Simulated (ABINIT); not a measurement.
# TiSeS (P3m1) in ABINIT: reference runs

How does TiSeS come out in PBEsol? The cell is run as given and disturbed.

Program: ABINIT 10.8.3 (patched build). These are calculated values, not measurements. Logs are shortened: lines on timing, memory, paths and dates and some standing lists are left out, and cuts for length are marked. The log counts tension as positive stress, the text compression.

**1. The structure**

Symmetry: P3m1, No. 156, trigonal system. Conventional cell: a = 3.488 Å, b = 3.488 Å, c = 6.182 Å, α = 90.00°, β = 90.00°, γ = 120.00°. Around Se (site symmetry 3m) lie 3 Ti at 2.57 Å. Ti (site symmetry 3m) has 3 S at 2.41 Å and 3 Se at 2.57 Å as nearest neighbours. Around S (site symmetry 3m) lie 3 Ti at 2.41 Å.

The cell comes from a database or a generator and needn't be the stable form of this composition.

**2. Single point, PBEsol (atoms moved at random, drawn with an rms of 0.05 Å)**

File run.abi:

```
# Pseudopotentials
pp_dirpath "./"
pseudos "Se.upf, Ti.upf, S.upf"

# Structure
acell 3.4882679803 3.4882679802 6.18189375 Angstrom
rprim
     1.0000000000     0.0000000000     0.0000000000
    -0.5000000000     0.8660254038     0.0000000000
     0.0000000000     0.0000000000     1.0000000000
ntypat 3
znucl 34 22 16
natom 3
typat 1 2 3
xred
     0.6671300000     0.3216940000     0.2439620000
     0.3251480000     0.6568700000     0.9934580000
     0.0138260000     0.0243400000     0.7710970000
chkprim 0
chksymtnons 0
tolsym 1.0e-6

# Plane-wave basis
ecut 43.0

# k points
kptopt 1
ngkpt 9 9 5
nshiftk 1
shiftk 0.0 0.0 0.0

# Exchange and correlation
ixc -116133

# Bands and occupations
nband 21
occopt 3
tsmear 0.00183747

# SCF cycle
nstep 100
tolvrs 1.0e-10

# Output
iomode 3
prtwf 0
prteig 0
prtebands 0
prtden 1
prtvha 1
prtvclmb 1
prtpot 1
prtelf 1
```

Potentials or basis: PseudoDojo NC SR PBEsol v0.4.1 standard.

Launch:

```sh
> abinit run.abi > log 2>&1
```

run.abo:

```text
.Version 10.8.3 of ABINIT
 Symmetries : space group P1 (#  1); Bravais aP (primitive triclinic)
================================================================================
 Values of the parameters that define the memory need of the present run
     intxc =       0    ionmov =       0      iscf =       7    lmnmax =       6
     lnmax =       6     mgfft =      72  mpssoang =       3    mqgrid =    3449
     natom =       3  nloc_mem =       1    nspden =       1   nspinor =       1
    nsppol =       1      nsym =       1    n1xccc =    2501    ntypat =       3
    occopt =       3   xclevel =       2
       mpw =        5946          nfft =      115200          nkpt =         203
================================================================================
================================================================================

--------------------------------------------------------------------------------
------------- Echo of variables that govern the present computation ------------
--------------------------------------------------------------------------------
 -outvars: echo values of preprocessed input variables --------
            acell      6.5918711365E+00  6.5918711364E+00  1.1682086127E+01 Bohr
              amu      7.89600000E+01  4.78800000E+01  3.20660000E+01
          chkprim           0
      chksymtnons           0
             ecut      4.30000000E+01 Hartree
                       outvar_i_n : Printing only first  50 k-points.
              ixc     -116133
                       outvar_i_n : Printing only first  50 k-points.
         kptrlatt        9    0    0      0    9    0      0    0    5
          kptrlen      5.84104306E+01
            natom           3
            nband          21
            ngfft          40      40      72
             nkpt         203
            nstep         100
             nsym           1
           ntypat           3
                       prtocc : prtvol=0, do not print more k-points.
           occopt           3
        prtebands           0
           prteig           0
           prtelf           1
           prtpot           1
         prtvclmb           1
           prtvha           1
            prtwf           0
            rprim      1.0000000000E+00  0.0000000000E+00  0.0000000000E+00
                      -5.0000000000E-01  8.6602540380E-01  0.0000000000E+00
                       0.0000000000E+00  0.0000000000E+00  1.0000000000E+00
          spgroup           1
           tolsym      1.00000000E-06
           tolvrs      1.00000000E-10
           tsmear      1.83747000E-03 Hartree
            typat      1  2  3
                       outvars : Printing only first  50 k-points.
           xangst      1.7660507779E+00  9.7181463275E-01  1.5081471630E+00
                      -1.1465936818E-02  1.9843574260E+00  6.1414518011E+00
                       5.7765717766E-03  7.3529404220E-02  4.7668397249E+00
            xcart      3.3373522947E+00  1.8364635010E+00  2.8499850957E+00
                      -2.1667480364E-02  3.7498920711E+00  1.1605661920E+01
                       1.0916138604E-02  1.3895043618E-01  9.0080215662E+00
             xred      6.6713000000E-01  3.2169400000E-01  2.4396200000E-01
                       3.2514800000E-01  6.5687000000E-01  9.9345800000E-01
                       1.3826000000E-02  2.4340000000E-02  7.7109700000E-01
            znucl       34.00000   22.00000   16.00000

================================================================================

 chkinp: Checking input parameters for consistency.

================================================================================
== DATASET  1 ==================================================================

--- !DatasetInfo
iteration_state: {dtset: 1, }
dimensions: {natom: 3, nkpt: 203, mband: 21, nsppol: 1, nspinor: 1, nspden: 1, mpw: 5946, }
cutoff_energies: {ecut:  43.0, pawecutdg:  -1.0, }
electrons: {nelect:   3.40000000E+01, charge:   0.00000000E+00, occopt:   3.00000000E+00, tsmear:   1.83747000E-03, }
meta: {optdriver: 0, ionmov: 0, optcell: 0, iscf: 7, paral_kgb: 0, }
...

 Real(R)+Recip(G) space primitive vectors, cartesian coordinates (Bohr,Bohr^-1):
 R(1)=  6.5918711  0.0000000  0.0000000  G(1)=  0.1517020  0.0875852  0.0000000
 R(2)= -3.2959356  5.7087279  0.0000000  G(2)=  0.0000000  0.1751704  0.0000000
 R(3)=  0.0000000  0.0000000 11.6820861  G(3)=  0.0000000  0.0000000  0.0856011
 Unit cell volume ucvol=  4.3961090E+02 bohr^3
 Angles (23,13,12)=  9.00000000E+01  9.00000000E+01  1.20000000E+02 degrees

 getcut: wavevector=  0.0000  0.0000  0.0000  ngfft=  40  40  72
         ecut(hartree)=     43.000   => boxcut(ratio)=   2.05566

--- Pseudopotential description ------------------------------------------------
[... 56 lines left out ...]
 End of ELF section

 Cartesian components of stress tensor (hartree/bohr^3)
  sigma(1 1)=  1.35417812E-04  sigma(3 2)= -8.14151363E-05
  sigma(2 2)=  9.45442630E-05  sigma(3 1)=  1.21536975E-05
  sigma(3 3)=  2.69079912E-05  sigma(2 1)= -3.92684461E-06

--- !ResultsGS
iteration_state: {dtset: 1, }
comment   : Summary of ground state results
lattice_vectors:
- [  6.5918711,   0.0000000,   0.0000000, ]
- [ -3.2959356,   5.7087279,   0.0000000, ]
- [  0.0000000,   0.0000000,  11.6820861, ]
lattice_lengths: [   6.59187,    6.59187,   11.68209, ]
lattice_angles: [ 90.000,  90.000, 120.000, ] # degrees, (23, 13, 12)
lattice_volume:   4.3961090E+02
convergence: {deltae: -1.319E-11, res2:  1.743E-11, residm:  8.547E-04, diffor: null, }
etotal    :  -1.91562387E+02
entropy   :   0.00000000E+00
fermie    :   1.75874120E-01
cartesian_stress_tensor: # hartree/bohr^3
- [  1.35417812E-04,  -3.92684461E-06,   1.21536975E-05, ]
- [ -3.92684461E-06,   9.45442630E-05,  -8.14151363E-05, ]
- [  1.21536975E-05,  -8.14151363E-05,   2.69079912E-05, ]
pressure_GPa:  -2.5191E+00
xred      :
- [  6.6713E-01,   3.2169E-01,   2.4396E-01, Se]
- [  3.2515E-01,   6.5687E-01,   9.9346E-01, Ti]
- [  1.3826E-02,   2.4340E-02,   7.7110E-01,  S]
cartesian_forces: # hartree/bohr
- [ -1.58377385E-03,   4.65436277E-03,   5.91845665E-03, ]
- [  1.29492465E-03,   4.12725899E-03,  -1.16820889E-02, ]
- [  2.88849206E-04,  -8.78162176E-03,   5.76363225E-03, ]
force_length_stats: {min:   7.69412513E-03, max:   1.24572187E-02, mean:   1.02198084E-02, }
...

 Integrated electronic density in atomic spheres:
 ------------------------------------------------
 Atom  Sphere_radius  Integrated_density
    1        2.00000         13.25149112
    2        2.00000          9.43812618
    3        2.00000          3.89092616
================================================================================

 ----iterations are completed or convergence reached----

 Mean square residual over all n,k,spin=   32.905E-07; max=  85.468E-05
 reduced coordinates (array xred) for    3 atoms
       0.667130000000      0.321694000000      0.243962000000
       0.325148000000      0.656870000000      0.993458000000
       0.013826000000      0.024340000000      0.771097000000
 rms dE/dt=  5.9737E-02; max dE/dt=  1.3648E-01; dE/dt below (all hartree)
    1       0.010442464097     -0.031790737802     -0.069134354485
    2      -0.008533545453     -0.019293641015      0.136476734491
    3      -0.001901625790      0.051083686388     -0.067325682521

 cartesian coordinates (angstrom) at end:
    1      1.76605077788631     0.97181463275118     1.50814716303750
    2     -0.01146593681840     1.98435742604857     6.14145180108750
    3      0.00577657177659     0.07352940422005     4.76683972494375

 cartesian forces (hartree/bohr) at end:
    1     -0.00158377385256     0.00465436276859     0.00591845664906
    2      0.00129492464698     0.00412725899254    -0.01168208889916
    3      0.00028884920558    -0.00878162176112     0.00576363225009
 frms,max,avg= 6.0074179E-03 1.1682089E-02  -3.688E-07 -1.725E-07 -4.764E-07 h/b

 cartesian forces (eV/Angstrom) at end:
    1     -0.08144092596877     0.23933695650780     0.30433927737027
    2      0.06658770261896     0.21223219055051    -0.60071716404417
    3      0.01485322334981    -0.45156914705831     0.29637788667390
 frms,max,avg= 3.0891385E-01 6.0071716E-01  -1.896E-05 -8.870E-06 -2.450E-05 e/A
 length scales=  6.591871136540  6.591871136352 11.682086126961 bohr
              =  3.488267980300  3.488267980200  6.181893750000 angstroms
 Fermi (or HOMO) energy (hartree) =   0.17587   Average Vxc (hartree)=  -0.37391
 Eigenvalues (hartree) for nkpt= 203  k points:
 kpt#   1, nband= 21, wtk=  0.00247, kpt=  0.0000  0.0000  0.0000 (reduced coord)
  -1.93406   -1.56150   -1.56142   -1.56016   -1.56007   -1.55944   -1.06471   -1.06368
  -1.06351   -0.33013   -0.27856   -0.01151    0.07603    0.08011    0.16196    0.18094
   0.18253    0.19516    0.19733    0.20663    0.30896
      occupation numbers for kpt#   1
   2.00000    2.00000    2.00000    2.00000    2.00000    2.00000    2.00000    2.00000
   2.00000    2.00000    2.00000    2.00000    2.00000    2.00000    1.99897    0.11910
   0.05198    0.00006    0.00002    0.00000    0.00000
 prteigrs : prtvol=0 or 1, do not print more k-points.

--- !EnergyTerms
iteration_state     : {dtset: 1, }
comment             : Components of total free energy in Hartree
kinetic             :  1.05389426681801E+02
hartree             :  6.56977081937084E+01
xc                  : -3.57408580142117E+01
Ewald energy        : -9.77050109376198E+01
psp_core            :  4.07326504196147E+00
local_psp           : -1.82866888819643E+02
non_local_psp       : -5.04098501159414E+01
internal            : -1.91562207969945E+02
'-kT*entropy'       : -1.78936108495646E-04
total_energy        : -1.91562386906053E+02
total_energy_eV     : -5.21267810030267E+03
band_energy         : -2.61153187945144E+01
...

 Cartesian components of stress tensor (hartree/bohr^3)
  sigma(1 1)=  1.35417812E-04  sigma(3 2)= -8.14151363E-05
  sigma(2 2)=  9.45442630E-05  sigma(3 1)=  1.21536975E-05
  sigma(3 3)=  2.69079912E-05  sigma(2 1)= -3.92684461E-06

-Cartesian components of stress tensor (GPa)         [Pressure= -2.5191E+00 GPa]
- sigma(1 1)=  3.98412958E+00  sigma(3 2)= -2.39531601E+00
- sigma(2 2)=  2.78158825E+00  sigma(3 1)=  3.57574126E-01
- sigma(3 3)=  7.91660432E-01  sigma(2 1)= -1.15531757E-01

== END DATASET(S) ==============================================================
================================================================================

 -outvars: echo values of variables after computation  --------
            acell      6.5918711365E+00  6.5918711364E+00  1.1682086127E+01 Bohr
           etotal     -1.9156238691E+02
            fcart     -1.5837738526E-03  4.6543627686E-03  5.9184566491E-03
                       1.2949246470E-03  4.1272589925E-03 -1.1682088899E-02
                       2.8884920558E-04 -8.7816217611E-03  5.7636322501E-03
            rprim      1.0000000000E+00  0.0000000000E+00  0.0000000000E+00
                      -5.0000000000E-01  8.6602540380E-01  0.0000000000E+00
                       0.0000000000E+00  0.0000000000E+00  1.0000000000E+00
           strten      1.3541781210E-04  9.4544262958E-05  2.6907991161E-05
                      -8.1415136270E-05  1.2153697497E-05 -3.9268446124E-06
           xangst      1.7660507779E+00  9.7181463275E-01  1.5081471630E+00
                      -1.1465936818E-02  1.9843574260E+00  6.1414518011E+00
                       5.7765717766E-03  7.3529404220E-02  4.7668397249E+00
             xred      6.6713000000E-01  3.2169400000E-01  2.4396200000E-01
                       3.2514800000E-01  6.5687000000E-01  9.9345800000E-01
                       1.3826000000E-02  2.4340000000E-02  7.7109700000E-01
 Calculation completed.
```

Run time: 21 min. Hardware: 1 thread of Arm Neoverse V2, shared host; peak memory 0.47 GiB.

What came out:

| Quantity | Value |
| --- | --- |
| Free energy | -5212.6781 eV |
| Pressure | -2.5 GPa |
| Largest force | 0.641 eV/Å |
| Band gap on the k mesh | none (metal or under the smearing width) |
| Valence electrons inside the program's atomic spheres | Se 13.25; Ti 9.44; S 3.89 |

Forces on the atoms (eV/Å):
```
Se  -0.081  0.239  0.304
Ti   0.067  0.212 -0.601
S    0.015 -0.452  0.296
```

(Continued in part 2 of 2.)
